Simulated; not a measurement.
input.yaml

```yaml
crystal:
  lattice:
    - [1.7653291805, 1.0192132776, 5.672733472]
    - [-1.7653291805, 1.0192132776, 5.672733472]
    - [0.0, -2.0384265552, 5.672733472]
  atoms:
    - { symbol: "Y", position: [0.5, 0.5, 0.5] }
    - { symbol: Cu, position: [0.0, 0.0, 0.0] }
    - { symbol: O, position: [0.10644023, 0.10644023, 0.10644023] }
    - { symbol: O, position: [0.89355977, 0.89355977, 0.89355977] }
basis:
  ecutwfc: 500
kpoints:
  mp_grid: { grid: [9, 9, 9] }
hamiltonian:
  xc: r2scan
scf:
  occupations: { method: gaussian, width: 0.02 }
output:
  forces: true
  stress: true
  eigenvalues: true
relax:
  adjacent_minimum: "off"
  f_tol: 0.005
  max_steps: 80
  cell: { stress_tol: 0.05 }
```

It can be run as
```bash
dft run input.yaml --threads 1 --pin off --backend cpu --events-out ev --progress --plain --runs-dir out  # memory cap (--max-ram) not shown
```

Computed with DFT r2SCAN, scalar-relativistic, plane waves, PAW.

From the run's log, abridged (iterations and final results):

```
SCF iter   1: F=—  HF=-11633.270737 eV  |F-HF|=—  |Δ(HF+E_count)|=         —  Δρ=2.18e-2  dr2=2.06e-1  dr2_τ=1.38e-1  ethr=1.77e-3  ⟨swp⟩=6.0  Hψ=8839  notcnv=0
SCF iter   2: F=—  HF=-11633.345972 eV  |F-HF|=—  |Δ(HF+E_count)|=   7.52e-2  Δρ=1.70e-2  dr2=9.74e-2  dr2_τ=1.88e-3  ethr=4.89e-4  ⟨swp⟩=2.8  Hψ=4958  notcnv=0  defer=85
SCF iter   3: F=—  HF=-11633.318585 eV  |F-HF|=—  |Δ(HF+E_count)|=   2.74e-2  Δρ=5.28e-3  dr2=1.34e-2  dr2_τ=4.80e-4  ethr=2.32e-4  ⟨swp⟩=2.0  Hψ=3999  notcnv=0  defer=85
SCF iter   4: F=—  HF=-11633.316197 eV  |F-HF|=—  |Δ(HF+E_count)|=   2.39e-3  Δρ=1.32e-3  dr2=6.97e-4  dr2_τ=7.03e-5  ethr=3.18e-5  ⟨swp⟩=2.0  Hψ=3230  notcnv=0  defer=85
SCF iter   5: F=—  HF=-11633.316218 eV  |F-HF|=—  |Δ(HF+E_count)|=   2.13e-5  Δρ=6.40e-4  dr2=1.33e-4  dr2_τ=5.45e-6  ethr=1.66e-6  ⟨swp⟩=2.0  Hψ=3291  notcnv=0  defer=85
SCF iter   6: F=—  HF=-11633.316238 eV  |F-HF|=—  |Δ(HF+E_count)|=   2.00e-5  Δρ=1.07e-4  dr2=5.21e-6  dr2_τ=8.18e-7  ethr=3.16e-7  ⟨swp⟩=2.1  Hψ=3144  notcnv=0  defer=85
SCF iter   7: F=—  HF=-11633.316234 eV  |F-HF|=—  |Δ(HF+E_count)|=   3.52e-6  Δρ=4.61e-5  dr2=8.48e-7  dr2_τ=2.23e-8  ethr=1.24e-8  ⟨swp⟩=2.1  Hψ=3021  notcnv=0  defer=85
SCF iter   8: F=-11633.316235 eV  HF=-11633.316235 eV  |F-HF|=4.74e-8  |Δ(HF+E_count)|=   2.53e-7  Δρ=1.12e-5  dr2=7.61e-8  dr2_τ=3.64e-9  ethr=2.38e-10  ⟨swp⟩=7.5  Hψ=9905  notcnv=0
SCF 1 converged in 8 iterations: F = -11633.316235 eV  dr2 = 7.61e-8
relax step   1: F+E_penalty+E_count = -11633.31623470 eV  Δ(F+E_penalty+E_count) = +0.000e0 eV  max|allowed force component| = 5.392e-2 eV/Å  Δτ_max = 0.0000 Å  P = -0.041 GPa  Ω = 61.240 Å³  (8 SCF iters, dr2 threshold 1.00e-7 eV, accepted)
Crystal: 4 atoms, lattice volume = 61.296 Å³
Initial density: handed on by an earlier stage of this run
Initial wavefunctions: those handed on with the density
SCF iter   1: F=—  HF=-11633.316251 eV  |F-HF|=—  |Δ(HF+E_count)|=         —  Δρ=1.05e-4  dr2=1.04e-5  dr2_τ=6.73e-5  ethr=2.00e-8  ⟨swp⟩=2.1  Hψ=11511  notcnv=0
SCF iter   2: F=—  HF=-11633.316307 eV  |F-HF|=—  |Δ(HF+E_count)|=   5.56e-5  Δρ=1.53e-4  dr2=9.44e-6  dr2_τ=9.07e-8  ethr=2.00e-8  ⟨swp⟩=2.0  Hψ=3996  notcnv=0
SCF iter   3: F=—  HF=-11633.316305 eV  |F-HF|=—  |Δ(HF+E_count)|=   1.36e-6  Δρ=4.95e-5  dr2=2.63e-6  dr2_τ=6.15e-8  ethr=2.00e-8  ⟨swp⟩=2.4  Hψ=3297  notcnv=0
SCF iter   4: F=—  HF=-11633.316305 eV  |F-HF|=—  |Δ(HF+E_count)|=   5.23e-7  Δρ=2.48e-5  dr2=4.74e-7  dr2_τ=3.23e-8  ethr=6.26e-9  ⟨swp⟩=2.0  Hψ=3067  notcnv=0
SCF iter   5: F=-11633.316304 eV  HF=-11633.316305 eV  |F-HF|=5.48e-8  |Δ(HF+E_count)|=   1.02e-7  Δρ=1.40e-5  dr2=9.05e-8  dr2_τ=3.76e-9  ethr=9.00e-10  ⟨swp⟩=4.1  Hψ=7317  notcnv=0
SCF 2 converged in 5 iterations: F = -11633.316304 eV  dr2 = 9.05e-8
relax step   2: F+E_penalty+E_count = -11633.31630446 eV  Δ(F+E_penalty+E_count) = -6.976e-5 eV  max|allowed force component| = 2.580e-2 eV/Å  Δτ_max = 0.0005 Å  P = -0.131 GPa  Ω = 61.296 Å³  energy of the carried Pulay correction = -3.371e-5 eV  (5 SCF iters, dr2 threshold 3.78e-7 eV, accepted)
Crystal: 4 atoms, lattice volume = 61.239 Å³
SCF iter   1: F=—  HF=-11633.316359 eV  |F-HF|=—  |Δ(HF+E_count)|=         —  Δρ=2.94e-4  dr2=3.11e-5  dr2_τ=8.66e-5  ethr=7.57e-8  ⟨swp⟩=2.1  Hψ=11372  notcnv=0
SCF iter   2: F=—  HF=-11633.316398 eV  |F-HF|=—  |Δ(HF+E_count)|=   3.87e-5  Δρ=1.79e-4  dr2=1.03e-5  dr2_τ=3.26e-7  ethr=7.40e-8  ⟨swp⟩=2.0  Hψ=3995  notcnv=0
SCF iter   3: F=—  HF=-11633.316395 eV  |F-HF|=—  |Δ(HF+E_count)|=   3.49e-6  Δρ=7.18e-5  dr2=2.30e-6  dr2_τ=4.99e-8  ethr=2.46e-8  ⟨swp⟩=2.0  Hψ=3992  notcnv=0
SCF iter   4: F=-11633.316394 eV  HF=-11633.316394 eV  |F-HF|=3.80e-8  |Δ(HF+E_count)|=   3.89e-7  Δρ=1.71e-5  dr2=1.31e-7  dr2_τ=1.02e-8  ethr=5.69e-10  ⟨swp⟩=3.0  Hψ=7973  notcnv=0
SCF 3 converged in 4 iterations: F = -11633.316394 eV  dr2 = 1.31e-7
relax step   3: F+E_penalty+E_count = -11633.31639409 eV  Δ(F+E_penalty+E_count) = -8.963e-5 eV  max|allowed force component| = 4.136e-3 eV/Å  Δτ_max = 0.0007 Å  P = +0.008 GPa  Ω = 61.239 Å³  energy of the carried Pulay correction = +2.695e-7 eV  (4 SCF iters, dr2 threshold 2.39e-7 eV, accepted)
Initial wavefunctions: pseudopotential atomic-orbital guess (no wavefunctions were taken with the density)
SCF iter   1: F=—  HF=-11633.316385 eV  |F-HF|=—  |Δ(HF+E_count)|=         —  Δρ=1.80e-5  dr2=1.39e-7  dr2_τ=1.32e-8  ethr=8.73e-8  ⟨swp⟩=3.0  Hψ=14827  notcnv=0
SCF iter   2: F=—  HF=-11633.316385 eV  |F-HF|=—  |Δ(HF+E_count)|=   9.08e-7  Δρ=1.29e-5  dr2=6.04e-8  dr2_τ=3.52e-9  ethr=3.31e-10  ⟨swp⟩=2.1  Hψ=3201  notcnv=0
SCF iter   3: F=—  HF=-11633.316385 eV  |F-HF|=—  |Δ(HF+E_count)|=   1.80e-8  Δρ=8.85e-6  dr2=3.30e-8  dr2_τ=1.07e-9  ethr=1.44e-10  ⟨swp⟩=2.0  Hψ=3995  notcnv=0
SCF iter   4: F=—  HF=-11633.316385 eV  |F-HF|=—  |Δ(HF+E_count)|=  5.20e-10  Δρ=5.91e-6  dr2=1.60e-8  dr2_τ=2.72e-10  ethr=7.85e-11  ⟨swp⟩=2.0  Hψ=3965  notcnv=0
SCF iter   5: F=—  HF=-11633.316385 eV  |F-HF|=—  |Δ(HF+E_count)|=   1.46e-9  Δρ=2.00e-6  dr2=2.38e-9  dr2_τ=1.94e-10  ethr=3.82e-11  ⟨swp⟩=2.0  Hψ=3018  notcnv=0
SCF iter   6: F=—  HF=-11633.316385 eV  |F-HF|=—  |Δ(HF+E_count)|=  4.22e-10  Δρ=5.31e-7  dr2=1.65e-10  dr2_τ=4.33e-12  ethr=5.66e-12  ⟨swp⟩=2.0  Hψ=2952  notcnv=0
SCF iter   7: F=-11633.316385 eV  HF=-11633.316385 eV  |F-HF|=1.09e-11  |Δ(HF+E_count)|=  1.35e-10  Δρ=1.95e-7  dr2=1.49e-11  dr2_τ=3.71e-12  ethr=1.00e-12  ⟨swp⟩=3.1  Hψ=9033  notcnv=0
SCF 4 converged in 7 iterations: F = -11633.316385 eV  dr2 = 1.49e-11
SCF converged after 7 iterations
Free energy (F): -11633.316385 eV
Harris-Foulkes:  -11633.316385 eV  (|F-HF|=1.09e-11)
Internal energy: -11633.316385 eV  (E = F + TS)
E sigma→0 (E₀):  -11633.316385 eV
Fermi energy:    9.908430 eV
--- Per-component energies (eV) ---
  E_band       = -645.986023
  E_kinetic    = 958.645041
  E_local      = -6829.659121  (includes V_loc(G=0)·N_el)
  E_nonlocal   = 544.155866
  E_hartree    = 2912.671453
  E_xc         = -399.263460
  E_vxc        = -558.870772  (∫ρ·V_xc dr)
  E_paw        = -4843.009670  (= ΣΔE_a)
  E_vpaw       = -620.273408  (= ΣTr[D̂ρ^β])
  E_aug_tail   = 0.002104  (compensation charges beyond the density's cutoff)
  E_vtau       = 34.671088  (kinetic-family band-sum trace: ∫τ·v_τ [+ j·A + Jᵃ·Aᵃ] dr)
  E_ewald      = -3976.339653
  E_core_change = -0.518943  (= ΣΔE_core)
  E_smearing   =  0.000000  (= −TS)
--- Forces (eV/Å), atoms counted from 1 ---
  atom   1  Y      0.00000000     0.00000000     0.00000000
  atom   2  Cu     0.00000000     0.00000000     0.00000000
  atom   3  O      0.00000000     0.00000000     0.00409434
  atom   4  O      0.00000000     0.00000000    -0.00409434
--- Stress (GPa, compression-positive) ---
        0.007115       0.000000       0.000000
        0.000000       0.007115       0.000000
        0.000000       0.000000       0.014329
  P = ⅓ Tr σ = 0.0095 GPa (0.095 kbar)
--- Band table (eV; the first three rows and the last of 85) ---
  k-point 0: bands = ["-106.4033", "-62.4291", "-62.1572", "-62.1572", "-34.0821", "-14.0674", "-13.1756", "-13.1756", "-10.7549", "-9.2886", "2.2982", "3.8677", "3.8677", "5.2937", "6.1178", "6.1380", "6.1380", "7.2727", "7.2727", "7.6507", "7.6507", "11.4510", "13.6675", "13.6675", "14.6812", "15.6808"]
  k-point 1: bands = ["-106.4033", "-62.4291", "-62.1573", "-62.1572", "-34.0732", "-14.0177", "-13.4159", "-13.1952", "-10.5055", "-9.3923", "2.4199", "3.8431", "3.9552", "5.3609", "5.6469", "6.0194", "6.4934", "7.2638", "7.3075", "7.6939", "7.7011", "11.6383", "13.4759", "13.8520", "14.5836", "15.7697"]
  k-point 2: bands = ["-106.4033", "-62.4291", "-62.1576", "-62.1573", "-34.0507", "-13.9740", "-13.7952", "-13.2444", "-10.0646", "-9.6060", "2.7387", "3.8484", "4.1821", "4.9282", "5.5421", "5.7383", "6.8469", "7.2965", "7.3905", "7.8310", "7.8311", "11.9852", "13.2188", "14.3084", "14.3167", "15.8181"]
  k-point 84: bands = ["-106.4033", "-62.4291", "-62.1573", "-62.1572", "-34.0732", "-14.0425", "-13.4081", "-13.1953", "-10.3146", "-9.5956", "3.3395", "3.7281", "4.2537", "4.5300", "5.1803", "5.2934", "6.4105", "7.2653", "7.3106", "8.2065", "8.2612", "12.5679", "13.2227", "13.5678", "13.8018", "15.4339"]
--- Relaxed structure (3 steps of the walk, 3 accepted, 1 SCFs on fresh bases) ---
  F+E_penalty+E_count = -11633.31638460 eV   max|allowed force component| = 4.094e-3 eV/Å   (the final SCF, on the basis selected at the relaxed cell)
  cell:  # Å, volume = 61.2394 Å³
    - [1.76621274, 1.01972340, 5.66701742]
    - [-1.76621274, 1.01972340, 5.66701742]
    - [0.0, -2.03944680, 5.66701742]
  atoms:
    - { symbol: Y, position: [0.5, 0.5, 0.5] }
    - { symbol: Cu, position: [0.0, 0.0, 0.0] }
    - { symbol: O, position: [0.10637095, 0.10637095, 0.10637095] }
    - { symbol: O, position: [0.89362904, 0.89362904, 0.89362904] }
```

The relaxation met its thresholds.

The r2SCAN cell relaxation behind this (4 atoms in its input) took 71 s on one thread (processor not recorded). The program was a development build.
